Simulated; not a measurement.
# MnIr: the effect of functional

Crystal: MnIr.

```xyz
2
Lattice="2.7618 0.0000 0.0000 0.0000 2.7618 0.0000 0.0000 0.0000 3.6909" Properties=species:S:1:pos:R:3 pbc="T T T"
Ir    0.0000    0.0000    0.0000
Mn    1.3809    1.3809    1.8455
```

The cell isn't the ideal one: volume scaled by 1.04.

Alike in all runs:

```yaml
Program: an electronic-structure code
Task: single point
Potentials_or_basis: all-electron LAPW, scalar-relativistic
Cutoff: 271 eV (chosen from the basis error)
Basis_error_allowed: 0.001 eV/atom
k_mesh: 10 × 10 × 7
Occupations: fermi-dirac, width 0.05 eV
Spin: collinear spin, ferromagnetic start
Starting_moments: "[0.6, 4.0] μB"
```

| functional | pressure (GPa) | moment (μB) |
| --- | --- | --- |
| LDA | -33.7 | 1.58 |
| PBEsol | ? | ? |
| r2SCAN | -3.5 | 3.29 |

Question: What does the run with functional PBEsol give?

Answer: Pressure -16.2 GPa; moment 2.79 μB.

Caveats: the starting moments weren't kept.

Wall time of the runs with 2 atoms in the input: LDA single point, 35 s; PBEsol single point, 35 s; r2SCAN single point, 57 s. They ran on 2 threads of Arm Neoverse V2. This isn't a like-for-like benchmark. The hosts were shared, and the program was a development build.
